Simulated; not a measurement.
This script for cell relaxations under several functionals of Ta, space group Im-3m with the program's Python interface holds a mistake.

Script `lattice_ta.py`:
```python
"""Relaxed cell of Ta under several functionals."""

import dft as az
import numpy as np

def edges_and_angles(cell):
    cell = np.asarray(cell)
    a, b, c = np.linalg.norm(cell, axis=1)
    cosines = cell[1] @ cell[2] / (b * c), cell[0] @ cell[2] / (a * c), cell[0] @ cell[1] / (a * b)
    return (a, b, c, *np.degrees(np.arccos(cosines)))

xtal = (
    az.Lattice.of((-1.65128, 1.65128, 1.65128), (1.65128, -1.65128, 1.65128), (1.65128, 1.65128, -1.65128))
    .atom("Ta", (0.0, 0.0, 0.0))
)

calculation = (
    xtal.calculation()
    .occupations("Gaussian", width=0.05)
    .kpoints(13)
    .basis(600)
    .relax(cell=True, force_tolerance=-0.01, max_steps=30)
)

levels = [("r2scan", "rvv10"), ("r2scan", "none"), ("lda", "none"), ("rpbe", "none")]
print("level            a       b       c    alpha   beta  gamma  V/atom  steps")
for name, dispersion in levels:
    seen = []
    run = calculation.functional(name, dispersion=dispersion).session().plan()
    out = run.execute(on_event=lambda e: seen.append(e) if e["event"] == "relax_step" else None)
    cell = out.lattice.cell_ang
    label = name if dispersion == "none" else f"{name}+{dispersion}"
    print("{:13s} {:7.4f} {:7.4f} {:7.4f} {:6.2f} {:6.2f} {:6.2f}".format(label, *edges_and_angles(cell)), f"{abs(np.linalg.det(cell)) / len(out.lattice.sites):7.3f} {len(seen):5d}")
```

```console
$ python lattice_ta.py
level            a       b       c    alpha   beta  gamma  V/atom  steps
Traceback (most recent call last):
  File "lattice_ta.py", line 29, in <module>
    run = calculation.functional(name, dispersion=dispersion).session().plan()
          ~~~~~~~~~~~~~~~~~~~~~~~~~~~~~~~~~~~~~~~~~~~~~~~~~~~~~~~~~~~^^
  ...
dft.RefusalError: invalid value for `relax.f_tol`: must be finite and > 0; got -0.01 eV/Å
```
(Library frames cut from the traceback.)

Why does it end like this?

The fault: force tolerance negative. The correction:

```diff
--- before
+++ after
@@ -21,3 +21,3 @@
     .basis(600)
-    .relax(cell=True, force_tolerance=-0.01, max_steps=30)
+    .relax(cell=True, force_tolerance=0.03, max_steps=30)
 )
```

After the fix:

`python lattice_ta.py` gives:
```text
level            a       b       c    alpha   beta  gamma  V/atom  steps
r2scan+rvv10   2.8557  2.8557  2.8557 109.47 109.47 109.47  17.927     4
r2scan         2.8639  2.8639  2.8639 109.47 109.47 109.47  18.082     4
lda            2.8184  2.8184  2.8184 109.47 109.47 109.47  17.235     5
rpbe           2.8935  2.8935  2.8935 109.47 109.47 109.47  18.648     6
```

Notes:
- Spin is left out of this run.
- Dispersion corrections can be off by several per cent in the lattices of metals, and by several GPa in the pressure at a fixed cell.
- The mesh is modest for a metal, so energies can be off by several to tens of meV an atom and pressures by half a GPa or more; differences at equal mesh fare better.
- Edges and angles are those of the cell as typed, here a primitive one, not of the conventional cell.
- Spin-orbit coupling, which matters for elements this heavy, is left out.
- Hardware and time: 30 s on 1 thread of Arm Neoverse V2, with other jobs on the host, peak memory 0.47 GiB.
